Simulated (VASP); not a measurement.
Here is a VASP 6.6.1 calculation.

Contents of INCAR:

```
SYSTEM = CuF2
ALGO = Normal
EDIFF = 1E-7
ENCUT = 520
GGA = PS
ISIF = 2
ISMEAR = -1
LASPH = .TRUE.
LCHARG = .FALSE.
LREAL = .FALSE.
LWAVE = .FALSE.
NBANDS = 20
NELM = 80
PREC = Accurate
SIGMA = 0.05
```

The input KPOINTS:

```
k-points
0
G
  7 7 7
  0 0 0
```

File POSCAR:

```
CuF2
1.0
    3.7470110000      0.0000000000      0.0000000000
    0.0000000000      3.7470110000      0.0000000000
    0.0000000000      0.0000000000      3.6073050000
Cu F
1 2
Direct
    0.0000000000      0.0000000000      0.0000000000
    0.0000000000      0.5000000000      0.0000000000
    0.5000000000      0.0000000000      0.0000000000
```

Potentials or basis: VASP PAW PBE potentials, release 64 (Cu, F).

Launch:

```sh
$ cat potpaw_PBE.64/Cu/POTCAR potpaw_PBE.64/F/POTCAR > POTCAR
$ mpirun -np 1 vasp_std > vasp.out
```

(1) What does it give for the band gap on the k mesh?

(2) Predict the pressure.

Results:

(1) none (metal or under the smearing width).

(2) -2.8 GPa.

Caveat: the PAW data sets were made with another functional, which shifts forces and pressure a little; an odd number of electrons without spin polarisation forces a metal; a magnetic or distorted state may lie lower; the run has no spin polarisation; semilocal functionals often make such compounds metallic where correlation or magnetic order opens a gap, which also shifts bond lengths.

Cost: the PBEsol single point behind this (3 atoms in its input) took 27 s (wall time) on one MPI rank of Intel Xeon Platinum 8259CL (Skylake/Cascade Lake). The host was shared, so the time is rough.
